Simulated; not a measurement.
Ta2O5:

```
CELL_PARAMETERS angstrom
3.67700 0.00000 0.00000
0.00000 3.89700 0.00000
0.00000 0.00000 6.21700
ATOMIC_POSITIONS crystal
Ta 0.00000 0.00000 0.00000
Ta 0.50000 0.00000 0.50000
O 0.00000 0.50000 0.00000
O 0.50000 0.00000 0.00000
O 0.50000 0.50000 0.50000
O 0.00000 0.00000 0.68100
O 0.00000 0.00000 0.31900
```

| Quantity | Value |
| --- | --- |
| Program | unnamed code |
| Task | relaxation of cell and atoms |
| Functional | PBEsol |
| Dispersion | D4 |
| Potentials or basis | built-in PAW |
| Cutoff | 420 eV (not typed: the program's choice for these potentials) |
| k mesh | 7 × 7 × 5 |
| Occupations | fermi-dirac, width 0.05 eV |
| Spin | no spin polarisation |

At the start: volume 12.73 Å³/atom.

Q: How do energy, volume and symmetry change on relaxing?

A: It ends after 8 steps and the volume is 12.94 Å³/atom (+1.7 %); space group Pmmm (No. 47, to 0.05 Å).

Step by step:
```csv
step,energy change (eV),largest force (eV/Å),volume (Å³)
1,0.0000,0.8201,89.09
2,-0.1043,0.3919,90.28
3,-0.1105,0.0483,90.36
4,-0.1105,0.0095,90.47
5,-0.1105,0.0001,90.47
6,-0.1198,0.0001,90.47
7,-0.1195,0.0005,90.57
8,-0.1200,0.0004,90.57
```

Final structure:
```
Ta O
1.0
     3.66565    0.00000    0.00000
     0.00000    3.85341    0.00000
     0.00000    0.00000    6.41215
Ta O
2 5
Direct
  0.00000 0.00000 0.00000
  0.50000 0.00000 0.50000
  0.00000 0.50000 0.00000
  0.50000 0.00000 0.00000
  0.50000 0.50000 0.50000
  0.00000 0.00000 0.67920
  0.00000 0.00000 0.32080
```

Caveat: the plane-wave basis is chosen anew once the cell has moved, so the energies of steps on either side of that aren't comparable; the pressure holds a Pulay correction of +0.7 GPa for the finite cutoff; the PAW data sets come from PBE, with cores solved anew for the run's functional, which leaves a small shift of forces and pressure.

Timing: the PBEsol+D4 cell relaxation behind this (7 atoms in its input) took 22 s (wall time) on 4 threads of Arm Neoverse V2, with a peak memory of 0.46 GiB. Launch command: `dft run input.yaml --threads 4 --pin off --max-ram 11264MiB --backend cpu --events-out ev --progress --plain --runs-dir out`. The host was shared, so the time is rough. The program was a development build.
